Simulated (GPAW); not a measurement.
Runs of GPAW 26.7.0 on Sn. The structure is cubic, space group Im-3m (No. 229). The conventional cell has a = 3.789 Å, b = 3.789 Å, c = 3.789 Å, α = 90.00°, β = 90.00°, γ = 90.00°. Sn (site symmetry m-3m) has 8 Sn at 3.28 Å as nearest neighbours. This isn't the form of Sn at room conditions, which is tetragonal (white tin).

```csv
task,level,spin,cell,optimizer,fmax,max steps,convergence,band path,gap on the mesh (eV),pressure (GPa),relaxed volume (Å³/atom)
relaxation of cell and atoms,PBEsol+D3(BJ)+ATM,off,relaxed,BFGS,0.02 eV/Å,60,density=1e-05 forces=0.0001,-,none,-0.1,(a)
band structure,PBEsol,"SOC, no magnetisation",as given,-,-,-,-,"GHNGPH,PN",-,-2.4,-
relaxation of cell and atoms,PBEsol+D3(BJ),off,relaxed,BFGS,0.02 eV/Å,60,density=1e-05 forces=0.0001,-,none,-0.1,(b)
relaxation of cell and atoms,PBEsol+D4,off,relaxed,BFGS,0.02 eV/Å,60,density=1e-05 forces=0.0001,-,none,0.0,25.14
band structure,PBEsol,off,as given,-,-,-,-,"GHNGPH,PN",-,-2.4,-
relaxation of cell and atoms,PBEsol,off,relaxed,BFGS,0.02 eV/Å,60,density=1e-05 forces=0.0001,-,none,0.0,25.85
relaxation of cell and atoms,PBEsol+D3,off,relaxed,BFGS,0.02 eV/Å,60,density=1e-05 forces=0.0001,-,none,0.0,25.27
```

Alike in all rows: potentials or basis PAW data sets generated in the run's folder for this functional, pw; k mesh 10 × 10 × 10; cutoff (eV) 600; smearing fermi-dirac 0.05 eV.

Task: Estimate the missing entries.

Result: (a) 24.78; (b) 24.69.

Caveats: the real-space grid changes only in steps as the cell moves (some runs); pairwise dispersion overbinds metals, which lowers pressure and volume (some runs); spin-orbit coupling was added after a scalar SCF, so levels and gaps hold it while energy, forces, pressure and moments don't (some runs); this program's spin-orbit splittings come out too wide for heavy elements (some runs); spin-orbit coupling is left out, which moves the levels of the heavy elements (some runs).

A k mesh can miss the band edges, and rows without SOC leave out spin-orbit coupling on Sn.

A gap of «none» marks a metal or a gap under the smearing width.

Run times: 7 timed runs behind this needed 13 to 27 s of wall time each (median 21 s), on one thread of Intel Xeon 6975P-C (Granite Rapids). Among them: PBEsol band structure (2 runs), 13 to 15 s each; PBEsol+D3 cell relaxation, 21 s; PBEsol cell relaxation, 21 s; PBEsol+D4 cell relaxation, 22 s; PBEsol+D3(BJ) cell relaxation, 24 s. This isn't a like-for-like benchmark. The hosts were shared, so the times are rough.
